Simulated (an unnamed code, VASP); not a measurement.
Given: the input of a run of VASP 6.6.1 on Fe.

Contents of INCAR:

```
ALGO = Normal
EDIFF = 1E-6
ENCUT = 520
GGA = CA
ISIF = 2
ISMEAR = -1
ISPIN = 2
LASPH = T
LCHARG = T
LELF = T
LMAXMIX = 4
LORBIT = 11
LREAL = F
LVHAR = T
LWAVE = F
MAGMOM = 3
NBANDS = 14
NELM = 150
PREC = Accurate
SIGMA = 0.05
```

KPOINTS

```
k-points
0
Gamma
  13 13 13
```

Contents of POSCAR:

```
Fe
1.0
   -1.4333151444      1.4333151444      1.4333151444
    1.4333151444     -1.4333151444      1.4333151444
    1.4333151444      1.4333151444     -1.4333151444
Fe
1
Direct
    0.0000000000      0.0000000000      0.0000000000
```

Potentials or basis: VASP PAW LDA potentials, release 64 (Fe).

Command:

```console
$ cat potpaw_LDA.64/Fe/POTCAR > POTCAR
$ mpirun -np 1 vasp_std > vasp.out
```

**Question.** Translate it to the unnamed code. Potentials there: unnamed-code PAW.

**Answer.** As run (the cutoff follows the program's own potentials):

input.yaml

```yaml
crystal:
  lattice:
    - [-1.4333151444, 1.4333151444, 1.4333151444]
    - [1.4333151444, -1.4333151444, 1.4333151444]
    - [1.4333151444, 1.4333151444, -1.4333151444]
  atoms:
    - { symbol: Fe, position: [0.0, 0.0, 0.0], spin: 3.0 }
hamiltonian:
  xc: lda
  pseudopotentials: { kind: paw }
magnetization:
  spin_polarized: true
kpoints:
  mp_grid: { grid: [13, 13, 13] }
scf:
  occupations: { method: fermi_dirac, width: 0.05 }
output:
  forces: true
  stress: true
  eigenvalues: true
```

Potentials or basis: unnamed-code PAW.

The run is started by

```sh
$ dft run input.yaml --threads 2 --pin off --max-ram 5632MiB --backend cpu --events-out ev --progress --plain --runs-dir out
```

Both were run:

|  | VASP | unnamed code | unnamed code less VASP |
| --- | --- | --- | --- |
| gap on the k mesh at the Fermi level (eV) | none | none | - |
| pressure (GPa) | -24.4 | -23.7 | +0.68 |
| net moment per atom (μB) | 2.13 | 2.16 | +0.034 |
| size of the moment on the site where the two differ most (μB) | 2.11 | 2.18 | +0.075 |

Site moments also hang on the region over which each program counts them. A gap of «none» marks a metal or a gap that the smearing closes. The two sets of potentials don't hold the same shells in valence.

Caveats: so large a pressure means that the cell lies far from this level's equilibrium, or that cutoff or potentials fall short (VASP); the PAW data sets come from PBE, with cores solved anew for the run's functional, which leaves a small shift of forces and pressure (unnamed code).

How long it took:

- unnamed code: 0.88 s of wall time on 2 threads of an Intel Xeon 6975P-C (Granite Rapids), started by `dft run input.yaml --threads 2 --pin off --max-ram 5632MiB --backend cpu --events-out ev --progress --plain --runs-dir out`.

Each time is that of a single run on a host shared with other jobs, which can slow it. A time includes anything else that the run computed. The unnamed code was a development build.
